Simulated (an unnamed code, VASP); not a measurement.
## CdO (Monteponite): VASP beside the unnamed code

```xyz
2
Lattice="0.0000 2.3495 2.3495 2.3495 0.0000 2.3495 2.3495 2.3495 0.0000" Properties=species:S:1:pos:R:3 pbc="T T T"
Cd    0.0000    0.0000    0.0000
O     2.3495    2.3495    2.3495
```

Alike in both runs: task relaxation of cell and atoms; functional RPBE; dispersion D3(BJ); k mesh 10 × 10 × 10; occupations fermi-dirac, width 0.02 eV; collinear spin, random start.

|  | VASP | unnamed code |
| --- | --- | --- |
| version | VASP 6.6.1 | unnamed code |
| potentials or method | VASP PAW PBE potentials, release 64 (Cd, O) | unnamed-code PAW |
| plane-wave cutoff (eV) | 600 | 420 |
| valence electrons in the cell | 18 | 26 |

```csv
,VASP,unnamed code,unnamed code less VASP
net moment per atom (μB),0.00,0.00,0.000
relaxed volume (Å³/atom),12.18,12.05,-0.131
relaxed cell length with the largest relative difference (Å),3.254,3.242,-0.0117
energy change over the relaxation (meV/atom),-23,-33,-10.0
```

The two sets of potentials don't hold the same shells in valence.

Caveats: the PAW data sets were made with another functional, which shifts forces and pressure a little (VASP); pairwise dispersion overbinds metals, which lowers pressure and volume (VASP); the plane-wave basis is chosen anew once the cell has moved, so the energies of steps on either side of that aren't comparable (unnamed code); the pressure holds a Pulay correction of +0.5 GPa for the finite cutoff (unnamed code); the PAW data sets come from PBE, with cores solved anew for the run's functional, which leaves a small shift of forces and pressure (unnamed code); the starting moments weren't kept (unnamed code).

How long it took:

- unnamed code: 9.8 s of wall time on 2 threads of an Arm Neoverse V1, started by `dft run input.yaml --threads 2 --pin off --max-ram 5632MiB --backend cpu --events-out ev --progress --plain --runs-dir out`.

Each time is that of a single run on a shared host, so it is rough. The unnamed code's time covers its whole relaxation, of 7 steps. The unnamed code was a development build. These times show the scale of the cost.
